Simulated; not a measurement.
NaCrH8N2F6 — contact hyperfine fields

Cell: a Materials Project structure (computed, not necessarily an observed phase).

Space group Fm-3m (No. 225); a = 8.6362 Å.

```csv
site,Wyckoff,site symmetry,x,y,z
Na,4b,m-3m,0.5000,0.5000,0.5000
Cr,4a,m-3m,0.0000,0.0000,0.0000
H,32f,.3m,0.3186,0.3186,0.1814
N,8c,-43m,0.2500,0.2500,0.2500
F,24e,4m.m,0.5000,0.7745,0.5000
```

One atom of each set is listed; the run and its k-mesh use a cell of 18 atoms with edges of 6.11, 6.11, 6.11 Å.

All values are calculated (DFT, PBE, plane waves and PAW, scalar-relativistic, collinear spin, 420 eV cutoff, Γ-centred 4×4×4 k-points, Fermi–Dirac smearing 0.02 eV), not measured. Start moments as typed (μB): 3 on each Cr, none on the rest.

B_c = (2μ₀/3)μB(ρ↑ − ρ↓), with the spin density averaged over the Thomson radius around the nucleus, 7.77 T per e/Å³, positive along the up direction of the run. The valence column is what the valence and semicore waves of the PAW files give as listed; the rest comes from solving these waves and the inner shells again in each spin's potential.

(1) Give the site moments and the Fermi-contact fields.

Answers

(1) The cell's net moment is 3.00 μB; the site moments, counted in spheres around the atoms, add up to 2.49 μB, and the difference lies between the spheres. One atom of each set is listed.

```
site  m (μB)  B_c (T)  valence column (T)  rest (T)
  Na    0.00     -0.2                -0.2       0.0
  Cr    2.38    -21.4                20.9     -42.3
   H    0.00      0.0                 0.0       0.0
   N    0.00     -0.1                -0.1       0.0
   F    0.02      0.2                 0.4      -0.3
```

The largest force is 0.3 eV/Å, so the atoms aren't at the calculated equilibrium and relaxing them would move these values. All moments on Cr are parallel here (one such atom a cell), as the cell imposes; many such compounds order antiparallel, where fields on atoms that lie between magnetic neighbours largely cancel. The magnetic order is the one that the run reached from its start moments, not necessarily the measured one. Semilocal functionals underestimate core polarisation, so for a given moment the contact field on a magnetic ion comes out too small, by up to a factor of two. Orbital and dipolar fields are left out; they are small for half-filled shells and for d³ or d⁸ ions in regular octahedra, but can rival the contact field on other open-shell ions. Fields under about 2 T can be off by more than a tenth.

The run took 23 s of wall time (23 s of CPU time) and 0.6 GiB at its peak, on 1 thread of Arm Neoverse V2 (aarch64; 8 cores open to the job, memory cap 2.5 GiB, no GPU), a shared host with a load of 0.7 a core.
